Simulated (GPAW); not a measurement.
Crystal: PtS.

```
CELL_PARAMETERS angstrom
3.49446 0.00000 0.00000
0.00000 3.49446 0.00000
0.00000 0.00000 6.11629
ATOMIC_POSITIONS crystal
Pt 0.00000 0.50000 0.00000
Pt 0.50000 0.00000 0.50000
S 0.00000 0.00000 0.25000
S 0.00000 0.00000 0.75000
```

The cell comes from a database or a generator and needn't be the stable form of this composition.

Base run:

- Program: GPAW 26.7.0
- Functional: RPBE
- Potentials or basis: the program's PAW data sets (release 1.2.1) made for this functional
- Cutoff: 500 eV
- Basis: pw
- k mesh: 6 × 6 × 3
- Occupations: fermi-dirac, width 0.001 eV
- Spin: no spin polarisation

Its results: band gap on the k mesh 0.41 eV, direct; electronic dielectric tensor (diagonal) 12.14, 12.14, 15.61.

Q: The run is repeated on the same cell with these changes: functional from RPBE to LDA. What comes out?

A: Band gap on the k mesh 0.30 eV, direct; electronic dielectric tensor (diagonal) 14.06, 14.06, 17.08.

Caveats: the gap is small at this level, which inflates the dielectric constant; the long-wavelength limit can be off by several per cent where d states take part; spin-orbit coupling is left out, which moves the levels of the heavy elements; an odd mesh through Γ misses points on the zone boundary, where band edges often lie.

Cost: of two timed runs behind this (inputs of 4 atoms), the shorter took 3.8 min of wall time and the longer 3.9 min, on one thread of Intel Xeon at 2.5 GHz (Skylake/Cascade Lake). The hosts were shared, so the times are rough.
